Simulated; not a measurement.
# Al4C3: the cell at several levels of theory, part 2 of 2

Plane waves.

### Step 3. Relaxing with r2SCAN

It starts from the cell of step 2.

Input file input.yaml:

```yaml
crystal:
  lattice:
    - [1.6773764093, 0.9684337214, 8.3741398001]
    - [-1.6773764093, 0.9684337214, 8.3741398001]
    - [0.0, -1.9368674428, 8.3741398001]
  atoms:
    - { symbol: Al, position: [0.8701141687, 0.8701141687, 0.8701141687] }
    - { symbol: Al, position: [0.1298858313, 0.1298858313, 0.1298858313] }
    - { symbol: Al, position: [0.7065238367, 0.7065238367, 0.7065238367] }
    - { symbol: Al, position: [0.2934761633, 0.2934761633, 0.2934761633] }
    - { symbol: C, position: [0.7832476019, 0.7832476019, 0.7832476019] }
    - { symbol: C, position: [0.2167523981, 0.2167523981, 0.2167523981] }
    - { symbol: C, position: [0.0, 0.0, 0.0] }
kpoints:
  mp_grid: { grid: [8, 8, 8] }
hamiltonian:
  xc: r2scan
scf:
  occupations: { method: fermi_dirac, width: 0.02 }
relax:
  f_tol: 0.005
  cell: {}
```

Run with:

```bash
$ dft run input.yaml --threads 4 --pin off --max-ram 5529MiB --backend cpu --events-out ev --progress --plain --runs-dir out
```

Standard output:

```text
Warning: RAYON_NUM_THREADS=4 ignored (pool sized by the plan → 4); use --threads N
basis.fft_grid_basis auto: the FFT boxes are laid along the combinations [[1, 0, -1], [0, 1, -1], [0, 0, 1]] of the cell's own vectors, 3.355, 3.355 and 8.595 Å long. The dense box has 25×25×64 points. Along the cell's own vectors, as sized, it would have 64×64×64, 6.55 times as many. Of the 12 symmetry operations that the crystal satisfies within crystal.symmetry.tolerance (time reversal apart; of a slab, those that keep its plane) the dense box along the cell's own vectors carries 12, and the one as laid loses 8 of those. basis.fft_grid_basis: typed keeps the cell's own vectors: state it where this run's energies or levels are differenced outside the engine with another run's, or held beside a run that keeps those vectors.
Engine: dft, aarch64-unknown-linux-gnu
Pseudopotentials: kind: paw
Pseudopotential: Al, paw, valence charge 3, recommended cutoff 500 eV (meta_gga), Al.paw
Pseudopotential: C, paw, valence charge 4, recommended cutoff 500 eV (meta_gga), C.paw
Functional definition: r2SCAN
  parameter k0 = 0.174
  parameter k1 = 0.065
  parameter a1 = 4.9479
  exchange = r2scan_x(k0 = k0, k1 = k1, a1 = a1)
  correlation = r2scan_c
Crystal: 7 atoms, lattice volume = 81.619 Å³
Basis set: ecut = 500 eV, 2047 PW (Γ), FFT grids on a1−a3, a2−a3, a3, exchange–correlation on 100×100×256 points (64 copies of the dense FFT grid, shifted against one another)
Bands: 19, of which v1, the nominal top of the filled ones, is band 12 counted from 1 (11 counted from 0)
Symmetry: 12 space group operations
Space group: R-3m (ITA 166), of the structure as read, at distance tolerance 4.3e-5 Å
k-points: 65 of 512
Non-local potential: Al, projectors of the file, l = 0: 2, l = 1: 2, l = 2: 1
Non-local potential: C, projectors of the file, l = 0: 2, l = 1: 2, l = 2: 1
PAW form: soft (Blöchl's): semilocal exchange-correlation on the pseudo side does not see the compensation charge
PAW frozen core: Al, regenerated for the run's functional (the file was generated under x = pbe(κ = 0.804, μ = 0.2195149727645171), c = pbe(β = 0.06672455060314922))
PAW frozen core: C, regenerated for the run's functional (the file was generated under x = pbe(κ = 0.804, μ = 0.2195149727645171), c = pbe(β = 0.06672455060314922))
PAW one-centre angular grid: Al, 302 points (default); XC on 160 Gauss nodes
PAW one-centre angular grid: C, 302 points (default); XC on 239 of its mesh's 2573 points in the sphere
Initial density: superposition of atomic densities (neutral atoms: chi_scale 0, normalization atom), corrected by the library's trained network
Initial wavefunctions: pseudopotential atomic-orbital guess
Functional: x = r2scan, c = r2scan; τ floored in thin density (d = 2e-4 eV/Å³)
SCF iter   1: F=—  HF=-2917.998321 eV  |F-HF|=—  |Δ(HF+E_count)|=         —  Δρ=5.85e-3  dr2=3.55e-2  dr2_τ=4.86e-1  ethr=1.77e-3  ⟨swp⟩=6.7  Hψ=7527  notcnv=0  defer=2
preconditioner: auto → none  [insulator: Δε(μ)=1.732 eV  Ē_g=11.099 eV  σ=0.020 eV  W_gap=1.00  n_scr=16 (ndim 8)  ℏωp=20.1 eV  f_vac=0.000  D(μ)=0.00/eV (n_scr^D=0)  ε∞_Penn≈4.3]
SCF iter   2: F=—  HF=-2918.177403 eV  |F-HF|=—  |Δ(HF+E_count)|=   1.79e-1  Δρ=4.05e-3  dr2=1.31e-2  dr2_τ=5.85e-4  ethr=1.48e-4  ⟨swp⟩=3.0  Hψ=3063  notcnv=0  defer=137
SCF iter   3: F=—  HF=-2918.179157 eV  |F-HF|=—  |Δ(HF+E_count)|=   1.75e-3  Δρ=2.36e-3  dr2=1.26e-2  dr2_τ=3.15e-4  ethr=5.47e-5  ⟨swp⟩=3.2  Hψ=2229  notcnv=0  defer=72
automatic band count: iteration 3 solves 18 bands in place of 19: the levels show a gap, and the empty bands left out lie too high to hold charge; the band table lists the bands solved (type scf.n_extra_bands for more)
SCF iter   4: F=—  HF=-2918.176922 eV  |F-HF|=—  |Δ(HF+E_count)|=   2.23e-3  Δρ=7.20e-4  dr2=6.03e-4  dr2_τ=3.23e-5  ethr=5.27e-5  ⟨swp⟩=2.7  Hψ=2019  notcnv=0  defer=85
SCF iter   5: F=—  HF=-2918.176845 eV  |F-HF|=—  |Δ(HF+E_count)|=   7.68e-5  Δρ=1.65e-4  dr2=1.67e-5  dr2_τ=3.74e-7  ethr=2.51e-6  ⟨swp⟩=1.9  Hψ=1569  notcnv=0  defer=85
SCF iter   6: F=—  HF=-2918.176852 eV  |F-HF|=—  |Δ(HF+E_count)|=   6.67e-6  Δρ=2.85e-5  dr2=5.88e-7  dr2_τ=4.93e-8  ethr=6.98e-8  ⟨swp⟩=2.2  Hψ=1732  notcnv=0  defer=25
automatic band count: iteration 6 solves 17 bands in place of 18: the levels show a gap, and the empty bands left out lie too high to hold charge; the band table lists the bands solved (type scf.n_extra_bands for more)
SCF iter   7: F=—  HF=-2918.176852 eV  |F-HF|=—  |Δ(HF+E_count)|=   4.30e-7  Δρ=1.26e-5  dr2=1.01e-7  dr2_τ=2.86e-9  ethr=4.17e-10  ⟨swp⟩=5.0  Hψ=4001  notcnv=0
SCF iter   8: F=-2918.176852 eV  HF=-2918.176852 eV  |F-HF|=4.95e-9  |Δ(HF+E_count)|=   1.50e-8  Δρ=2.90e-6  dr2=6.61e-9  dr2_τ=3.09e-10  ethr=4.17e-10  ⟨swp⟩=4.0  Hψ=3474  notcnv=0
SCF 1 converged in 8 iterations: F = -2918.176852 eV  dr2 = 6.61e-9
relax step   1: F+E_penalty+E_count = -2918.17685195 eV  Δ(F+E_penalty+E_count) = +0.000e0 eV  max|allowed force component| = 9.013e-2 eV/Å  Δτ_max = 0.0000 Å  P = -2.920 GPa  Ω = 81.619 Å³  (8 SCF iters, dr2 threshold 1.00e-7 eV, accepted)
Crystal: 7 atoms, lattice volume = 80.762 Å³
Basis set: ecut = 500 eV, 2011 PW (Γ), FFT grids on a1−a3, a2−a3, a3, exchange–correlation on 100×100×256 points (64 copies of the dense FFT grid, shifted against one another)
Initial density: handed on by an earlier stage of this run
Initial wavefunctions: those handed on with the density
iter 1 solved again at ethr=1.97e-5 eV; its pass at ethr=3.10e-3 eV (dr2=4.72e-3 eV) is discarded
SCF iter   1: F=—  HF=-2918.188642 eV  |F-HF|=—  |Δ(HF+E_count)|=         —  Δρ=1.95e-3  dr2=5.09e-3  dr2_τ=1.14e-3  ethr=1.97e-5  ⟨swp⟩=1.3  Hψ=6192  notcnv=0
automatic band count: iteration 1 solves 15 bands in place of 19: the levels show a gap, and the empty bands left out lie too high to hold charge; the band table lists the bands solved (type scf.n_extra_bands for more)
preconditioner: auto → none  [insulator: Δε(μ)=1.726 eV  Ē_g=9.586 eV  σ=0.020 eV  W_gap=1.00  n_scr=16 (ndim 8)  ℏωp=20.2 eV  f_vac=0.000  D(μ)=0.00/eV (n_scr^D=0)  ε∞_Penn≈5.5]
SCF iter   2: F=—  HF=-2918.188565 eV  |F-HF|=—  |Δ(HF+E_count)|=   7.73e-5  Δρ=7.78e-4  dr2=1.64e-3  dr2_τ=1.63e-4  ethr=1.97e-5  ⟨swp⟩=2.5  Hψ=1962  notcnv=0
SCF iter   3: F=—  HF=-2918.188321 eV  |F-HF|=—  |Δ(HF+E_count)|=   2.44e-4  Δρ=3.14e-4  dr2=3.12e-4  dr2_τ=1.00e-5  ethr=6.82e-6  ⟨swp⟩=2.2  Hψ=1688  notcnv=0
SCF iter   4: F=—  HF=-2918.188267 eV  |F-HF|=—  |Δ(HF+E_count)|=   5.36e-5  Δρ=1.39e-4  dr2=1.91e-5  dr2_τ=4.75e-7  ethr=1.30e-6  ⟨swp⟩=2.1  Hψ=1328  notcnv=0
SCF iter   5: F=—  HF=-2918.188268 eV  |F-HF|=—  |Δ(HF+E_count)|=   9.52e-7  Δρ=3.31e-5  dr2=8.32e-7  dr2_τ=4.27e-8  ethr=7.94e-8  ⟨swp⟩=2.5  Hψ=1682  notcnv=0
SCF iter   6: F=-2918.188268 eV  HF=-2918.188268 eV  |F-HF|=1.15e-8  |Δ(HF+E_count)|=   6.31e-8  Δρ=7.12e-6  dr2=2.77e-8  dr2_τ=3.73e-9  ethr=2.92e-9  ⟨swp⟩=4.1  Hψ=3511  notcnv=0
SCF 2 converged in 6 iterations: F = -2918.188268 eV  dr2 = 2.77e-8
relax step   2: F+E_penalty+E_count = -2918.18826800 eV  Δ(F+E_penalty+E_count) = -1.142e-2 eV  max|allowed force component| = 6.887e-2 eV/Å  Δτ_max = 0.0024 Å  P = -1.203 GPa  Ω = 80.762 Å³  energy of the carried Pulay correction = +8.570e-5 eV  (6 SCF iters, dr2 threshold 7.00e-7 eV, accepted)
Crystal: 7 atoms, lattice volume = 80.153 Å³
iter 1 solved again at ethr=1.34e-5 eV; its pass at ethr=3.10e-3 eV (dr2=3.22e-3 eV) is discarded
SCF iter   1: F=—  HF=-2918.191019 eV  |F-HF|=—  |Δ(HF+E_count)|=         —  Δρ=1.63e-3  dr2=3.51e-3  dr2_τ=7.38e-4  ethr=1.34e-5  ⟨swp⟩=1.1  Hψ=6209  notcnv=0
automatic band count: iteration 1 solves 15 bands in place of 19: the levels show a gap, and the empty bands left out lie too high to hold charge; the band table lists the bands solved (type scf.n_extra_bands for more)
preconditioner: auto → none  [insulator: Δε(μ)=1.749 eV  Ē_g=9.630 eV  σ=0.020 eV  W_gap=1.00  n_scr=10 (ndim 8)  ℏωp=20.3 eV  f_vac=0.000  D(μ)=0.00/eV (n_scr^D=0)  ε∞_Penn≈5.5]
SCF iter   2: F=—  HF=-2918.190883 eV  |F-HF|=—  |Δ(HF+E_count)|=   1.36e-4  Δρ=5.69e-4  dr2=1.25e-3  dr2_τ=1.02e-4  ethr=1.34e-5  ⟨swp⟩=2.2  Hψ=1898  notcnv=0
SCF iter   3: F=—  HF=-2918.190666 eV  |F-HF|=—  |Δ(HF+E_count)|=   2.17e-4  Δρ=3.24e-4  dr2=2.19e-4  dr2_τ=5.96e-6  ethr=5.20e-6  ⟨swp⟩=2.1  Hψ=1620  notcnv=0
SCF iter   4: F=—  HF=-2918.190632 eV  |F-HF|=—  |Δ(HF+E_count)|=   3.42e-5  Δρ=1.32e-4  dr2=1.51e-5  dr2_τ=5.50e-7  ethr=9.11e-7  ⟨swp⟩=2.1  Hψ=1358  notcnv=0
SCF iter   5: F=—  HF=-2918.190632 eV  |F-HF|=—  |Δ(HF+E_count)|=   1.31e-8  Δρ=3.70e-5  dr2=9.52e-7  dr2_τ=8.71e-8  ethr=6.28e-8  ⟨swp⟩=2.4  Hψ=1550  notcnv=0
SCF iter   6: F=-2918.190632 eV  HF=-2918.190632 eV  |F-HF|=1.32e-9  |Δ(HF+E_count)|=  7.73e-10  Δρ=7.09e-6  dr2=2.65e-8  dr2_τ=4.92e-9  ethr=2.92e-9  ⟨swp⟩=4.0  Hψ=3546  notcnv=0
SCF 3 converged in 6 iterations: F = -2918.190632 eV  dr2 = 2.65e-8
relax step   3: F+E_penalty+E_count = -2918.19063179 eV  Δ(F+E_penalty+E_count) = -2.364e-3 eV  max|allowed force component| = 5.818e-2 eV/Å  Δτ_max = 0.0042 Å  P = +0.112 GPa  Ω = 80.153 Å³  energy of the carried Pulay correction = +1.471e-4 eV  (6 SCF iters, dr2 threshold 7.00e-7 eV, accepted)
Crystal: 7 atoms, lattice volume = 80.152 Å³
iter 1 solved again at ethr=4.23e-7 eV; its pass at ethr=3.10e-3 eV (dr2=1.02e-4 eV) is discarded
SCF iter   1: F=—  HF=-2918.190809 eV  |F-HF|=—  |Δ(HF+E_count)|=         —  Δρ=2.58e-4  dr2=1.03e-4  dr2_τ=1.96e-5  ethr=4.23e-7  ⟨swp⟩=2.6  Hψ=6766  notcnv=0
automatic band count: iteration 1 solves 15 bands in place of 19: the levels show a gap, and the empty bands left out lie too high to hold charge; the band table lists the bands solved (type scf.n_extra_bands for more)
preconditioner: auto → none  [insulator: Δε(μ)=1.702 eV  Ē_g=9.615 eV  σ=0.020 eV  W_gap=1.00  n_scr=10 (ndim 8)  ℏωp=20.3 eV  f_vac=0.000  D(μ)=0.00/eV (n_scr^D=0)  ε∞_Penn≈5.5]
SCF iter   2: F=—  HF=-2918.190788 eV  |F-HF|=—  |Δ(HF+E_count)|=   2.09e-5  Δρ=1.84e-4  dr2=4.09e-5  dr2_τ=1.38e-6  ethr=4.23e-7  ⟨swp⟩=2.0  Hψ=1548  notcnv=0
SCF iter   3: F=—  HF=-2918.190788 eV  |F-HF|=—  |Δ(HF+E_count)|=   3.00e-7  Δρ=8.21e-5  dr2=2.43e-5  dr2_τ=9.76e-7  ethr=1.71e-7  ⟨swp⟩=2.0  Hψ=1589  notcnv=0
SCF iter   4: F=—  HF=-2918.190783 eV  |F-HF|=—  |Δ(HF+E_count)|=   4.54e-6  Δρ=3.21e-5  dr2=6.23e-7  dr2_τ=4.18e-8  ethr=1.01e-7  ⟨swp⟩=2.0  Hψ=1376  notcnv=0
SCF iter   5: F=-2918.190783 eV  HF=-2918.190783 eV  |F-HF|=5.39e-8  |Δ(HF+E_count)|=   1.71e-7  Δρ=1.42e-5  dr2=7.03e-8  dr2_τ=5.58e-9  ethr=8.81e-10  ⟨swp⟩=4.3  Hψ=3587  notcnv=0
SCF 4 converged in 5 iterations: F = -2918.190783 eV  dr2 = 7.03e-8
relax step   4: F+E_penalty+E_count = -2918.19078335 eV  Δ(F+E_penalty+E_count) = -1.516e-4 eV  max|allowed force component| = 2.958e-2 eV/Å  Δτ_max = 0.0033 Å  P = +0.084 GPa  Ω = 80.152 Å³  energy of the carried Pulay correction = +1.472e-4 eV  (5 SCF iters, dr2 threshold 2.12e-7 eV, accepted)
Crystal: 7 atoms, lattice volume = 80.193 Å³
iter 1 solved again at ethr=1.12e-7 eV; its pass at ethr=3.10e-3 eV (dr2=2.70e-5 eV) is discarded
SCF iter   1: F=—  HF=-2918.190854 eV  |F-HF|=—  |Δ(HF+E_count)|=         —  Δρ=1.32e-4  dr2=2.73e-5  dr2_τ=1.12e-5  ethr=1.12e-7  ⟨swp⟩=2.8  Hψ=6587  notcnv=0
automatic band count: iteration 1 solves 15 bands in place of 19: the levels show a gap, and the empty bands left out lie too high to hold charge; the band table lists the bands solved (type scf.n_extra_bands for more)
preconditioner: auto → none  [insulator: Δε(μ)=1.701 eV  Ē_g=9.610 eV  σ=0.020 eV  W_gap=1.00  n_scr=10 (ndim 8)  ℏωp=20.3 eV  f_vac=0.000  D(μ)=0.00/eV (n_scr^D=0)  ε∞_Penn≈5.5]
SCF iter   2: F=—  HF=-2918.190848 eV  |F-HF|=—  |Δ(HF+E_count)|=   5.74e-6  Δρ=6.42e-5  dr2=3.07e-6  dr2_τ=3.69e-7  ethr=1.12e-7  ⟨swp⟩=2.0  Hψ=1599  notcnv=0
SCF iter   3: F=—  HF=-2918.190848 eV  |F-HF|=—  |Δ(HF+E_count)|=   1.51e-7  Δρ=2.16e-5  dr2=5.12e-7  dr2_τ=7.30e-8  ethr=1.28e-8  ⟨swp⟩=2.0  Hψ=1734  notcnv=0
SCF iter   4: F=—  HF=-2918.190848 eV  |F-HF|=—  |Δ(HF+E_count)|=   9.67e-8  Δρ=1.42e-5  dr2=4.03e-7  dr2_τ=8.92e-9  ethr=2.13e-9  ⟨swp⟩=2.1  Hψ=1584  notcnv=0
SCF iter   5: F=-2918.190848 eV  HF=-2918.190848 eV  |F-HF|=3.72e-9  |Δ(HF+E_count)|=   5.06e-8  Δρ=5.86e-6  dr2=1.84e-8  dr2_τ=7.51e-10  ethr=3.44e-10  ⟨swp⟩=3.1  Hψ=3918  notcnv=0
SCF 5 converged in 5 iterations: F = -2918.190848 eV  dr2 = 1.84e-8
relax step   5: F+E_penalty+E_count = -2918.19084776 eV  Δ(F+E_penalty+E_count) = -6.441e-5 eV  max|allowed force component| = 3.622e-3 eV/Å  Δτ_max = 0.0012 Å  P = +0.006 GPa  Ω = 80.193 Å³  energy of the carried Pulay correction = +1.430e-4 eV  (5 SCF iters, dr2 threshold 8.25e-8 eV, accepted)
Initial wavefunctions: pseudopotential atomic-orbital guess (no wavefunctions were taken with the density)
iter 1 solved again at ethr=9.01e-8 eV; its pass at ethr=3.10e-3 eV (dr2=2.16e-5 eV) is discarded
SCF iter   1: F=—  HF=-2918.190689 eV  |F-HF|=—  |Δ(HF+E_count)|=         —  Δρ=1.69e-5  dr2=3.80e-8  dr2_τ=6.01e-8  ethr=9.01e-8  ⟨swp⟩=3.0  Hψ=11238  notcnv=0
preconditioner: auto → none  [insulator: Δε(μ)=1.705 eV  Ē_g=11.200 eV  σ=0.020 eV  W_gap=1.00  n_scr=10 (ndim 8)  ℏωp=20.3 eV  f_vac=0.000  D(μ)=0.00/eV (n_scr^D=0)  ε∞_Penn≈4.3]
SCF iter   2: F=—  HF=-2918.190688 eV  |F-HF|=—  |Δ(HF+E_count)|=   2.86e-7  Δρ=8.74e-6  dr2=1.58e-8  dr2_τ=4.90e-9  ethr=1.58e-10  ⟨swp⟩=2.0  Hψ=1984  notcnv=0
SCF iter   3: F=—  HF=-2918.190688 eV  |F-HF|=—  |Δ(HF+E_count)|=   3.81e-8  Δρ=4.16e-6  dr2=1.32e-8  dr2_τ=1.25e-9  ethr=6.57e-11  ⟨swp⟩=2.4  Hψ=1869  notcnv=0
SCF iter   4: F=—  HF=-2918.190688 eV  |F-HF|=—  |Δ(HF+E_count)|=   7.50e-9  Δρ=6.62e-7  dr2=2.75e-10  dr2_τ=3.99e-11  ethr=5.52e-11  ⟨swp⟩=2.7  Hψ=1919  notcnv=0
SCF iter   5: F=-2918.190688 eV  HF=-2918.190688 eV  |F-HF|=2.36e-11  |Δ(HF+E_count)|=  1.42e-10  Δρ=2.36e-7  dr2=1.78e-11  dr2_τ=1.36e-12  ethr=1.00e-12  ⟨swp⟩=4.1  Hψ=3840  notcnv=0
SCF 6 converged in 5 iterations: F = -2918.190688 eV  dr2 = 1.78e-11
relax step   6: F+E_penalty+E_count = -2918.19068842 eV  Δ(F+E_penalty+E_count) = +1.593e-4 eV  max|allowed force component| = 3.703e-3 eV/Å  Δτ_max = 0.0000 Å  P = +0.010 GPa  Ω = 80.193 Å³  stress off target by 1.15e-2 GPa  SCF on the basis re-selected at this cell (its energy is not comparable with the rows above)  (5 SCF iters)
basis re-selected at this cell: Δ(F+E_penalty+E_count) = +1.593e-4 eV, ΔP = +0.004 GPa vs the last step (what re-selecting the basis moved, of the pressure what is left beyond the Pulay correction that the steps carried, after the strain that the cell walked since its last selection, with what the two solves' SCF thresholds leave and, on support functions, any second-order correction that the steps lacked; it is no measure of the basis error at this ecutwfc). This SCF's stress stands 1.15e-2 GPa from its target on what of the cell is left free (relax.cell.stress_tol is 5.00e-2 GPa) and its largest allowed force component is 3.70e-3 eV/Å (relax.f_tol is 5.00e-3 eV/Å): within both
SCF converged after 5 iterations
Free energy (F): -2918.190688 eV
Harris-Foulkes:  -2918.190688 eV  (|F-HF|=2.36e-11)
Internal energy: -2918.190688 eV  (E = F + TS)
E sigma→0 (E₀):  -2918.190688 eV
Fermi energy:    8.931737 eV
--- Per-component energies (eV) ---
  E_band       = 62.538917
  E_kinetic    = 373.337860
  E_local      = -323.400217  (includes V_loc(G=0)·N_el)
  E_nonlocal   = 116.241114
  E_hartree    = 121.327741
  E_xc         = -295.278507
  E_vxc        = -328.581000  (∫ρ·V_xc dr)
  E_paw        = -2194.873038  (= ΣΔE_a)
  E_vpaw       = -33.207744  (= ΣTr[D̂ρ^β])
  E_aug_tail   = 0.000009  (compensation charges beyond the density's cutoff)
  E_vtau       = 15.493440  (kinetic-family band-sum trace: ∫τ·v_τ [+ j·A + Jᵃ·Aᵃ] dr)
  E_ewald      = -715.230896
  E_core_change = -0.314753  (= ΣΔE_core)
  E_smearing   = -0.000000  (= −TS)
  E_closure    = 0.000000  (closes the sum)
  Σ components = -2918.190688   (vs F -2918.190688, Δ=0.00e0)
--- Forces (eV/Å), atoms counted from 1 ---
  atom   1  Al    -0.00000000    -0.00000000    -0.00370337
  atom   2  Al     0.00000000     0.00000000     0.00370337
  atom   3  Al    -0.00000000    -0.00000000     0.00096611
  atom   4  Al     0.00000000     0.00000000    -0.00096611
  atom   5  C      0.00000000     0.00000000    -0.00291765
  atom   6  C     -0.00000000    -0.00000000     0.00291765
  atom   7  C      0.00000000     0.00000000    -0.00000000
  max |Σ_I F_I| component: 9.25e-18 eV/Å
--- Stress (GPa, compression-positive) ---
        0.011495       0.000000      -0.000000
        0.000000       0.011495       0.000000
       -0.000000       0.000000       0.006945
  P = ⅓ Tr σ = 0.0100 GPa (0.100 kbar)
--- Relaxed structure (5 steps of the walk, 5 accepted, 1 SCFs on fresh bases) ---
  F+E_penalty+E_count = -2918.19068842 eV   max|allowed force component| = 3.703e-3 eV/Å   (the final SCF, on the basis selected at the relaxed cell)
  cell:  # Å, volume = 80.1934 Å³
    - [1.668511648457518, 0.9633156493829753, 8.315518465482047]
    - [-1.668511648457518, 0.9633156493829753, 8.315518465482047]
    - [-1.7199092901159194e-34, -1.9266312987659482, 8.315518465482047]
  atoms:
    - { symbol: Al, position: [0.869891142921983, 0.869891142921983, 0.869891142921983] }
    - { symbol: Al, position: [0.13010885707801687, 0.13010885707801687, 0.13010885707801684] }
    - { symbol: Al, position: [0.7065154798480786, 0.7065154798480786, 0.7065154798480785] }
    - { symbol: Al, position: [0.29348452015192106, 0.29348452015192106, 0.2934845201519211] }
    - { symbol: C, position: [0.7832506817376229, 0.7832506817376229, 0.7832506817376228] }
    - { symbol: C, position: [0.2167493182623767, 0.2167493182623767, 0.21674931826237667] }
    - { symbol: C, position: [3.699150679068811e-21, 3.699150679068837e-21, 3.699150679068852e-21] }
```

Run time: 17 s. Hardware: 4 threads of Arm Neoverse V1, shared host; peak memory 0.61 GiB.

The path of the relaxation:

| step | energy change (meV/atom) | largest force (eV/Å) | pressure (GPa) | volume (Å³/atom) |
| --- | --- | --- | --- | --- |
| 1 | 0.0 | 0.0901 | -2.92 | 11.660 |
| 2 | -1.6 | 0.0689 | -1.20 | 11.537 |
| 3 | -2.0 | 0.0582 | 0.11 | 11.450 |
| 4 | -2.0 | 0.0296 | 0.08 | 11.450 |
| 5 | -2.0 | 0.0036 | 0.01 | 11.456 |
| 6 | -2.0 | 0.0037 | 0.01 | 11.456 |

The table lists every geometry solved, with passes on a fresh basis, whose energies don't compare exactly with the rows above.

|  | before | after | change |
| --- | --- | --- | --- |
| a (Å) | 3.355 | 3.337 | -0.53 % |
| c (Å) | 25.122 | 24.947 | -0.70 % |
| volume (Å³/atom) | 11.660 | 11.456 | -1.75 % |
| shortest distance (Å) | 1.927 | 1.914 | -0.69 % |
| space group | R-3m | R-3m | same |

### Step 4. Results

This closing draws on all 2 parts.

| level | a (Å) | c (Å) | volume (Å³/atom) | space group | SCF geometries |
| --- | --- | --- | --- | --- | --- |
| PBE | 3.355 | 25.122 | 11.660 | R-3m | 9 |
| r2SCAN | 3.337 | 24.947 | 11.456 | R-3m | 6 |

**Reading.** From the start to the first minimum the volume moved by +2.1 %. r2SCAN gives the smallest cell and PBE the largest; they differ by 1.8 % in volume, a mean of 0.6 % in length.
